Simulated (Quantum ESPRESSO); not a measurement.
Runs of Quantum ESPRESSO 7.5 on TiAu. The structure is hexagonal, space group P-6m2 (No. 187). The conventional cell has a = 2.986 Å, b = 2.986 Å, c = 4.554 Å, α = 90.00°, β = 90.00°, γ = 120.00°. Au (site symmetry -6m2) is surrounded by 6 Ti at 2.86 Å and 6 Au at 2.99 Å. Ti (site symmetry -6m2) is surrounded by 6 Au at 2.86 Å and 6 Ti at 2.99 Å. Measurements of this composition are mostly on another form, of space group No. 51.

| level | k mesh | symmetry | SCF threshold | form of the LDA correlation | gap on the mesh (eV) | pressure (GPa) |
| --- | --- | --- | --- | --- | --- | --- |
| SCAN | 8 × 8 × 4 | off | 1e-08 Ry | - | none | -5.6 |
| LDA | 10 × 10 × 6 | - | 4e-10 Ry | PZ81 | none | (a) |
| PBEsol | 10 × 10 × 6 | - | 4e-10 Ry | - | none | -7.2 |
| r2SCAN | 8 × 8 × 4 | off | 1e-08 Ry | - | none | -3.8 |

Alike in all rows: task band structure; potentials or basis SG15 PBE 1.2; no spin polarisation; cell as given; cutoff (eV) 952; smearing fermi-dirac 0.05 eV.

Problem. Estimate the missing entries.

Solution. (a) -11.3.

Caveats: the potentials were made for another functional, which shifts forces and pressure; spin-orbit coupling is left out, which moves the levels of the heavy elements.

A k mesh can miss the band edges, and the runs leave out spin-orbit coupling on Au.

A gap of «none» marks a metal or a gap under the smearing width.

Wall-clock times with 2 atoms in the input: PBEsol band structure, 71 s; LDA band structure, 73 s; r2SCAN band structure, 6 min; SCAN band structure, 6.3 min. They ran on 2 MPI ranks of Intel Xeon at 2.5 GHz (Skylake/Cascade Lake). The times give a sense of scale, and aren't a controlled comparison. The hosts were shared with other jobs.
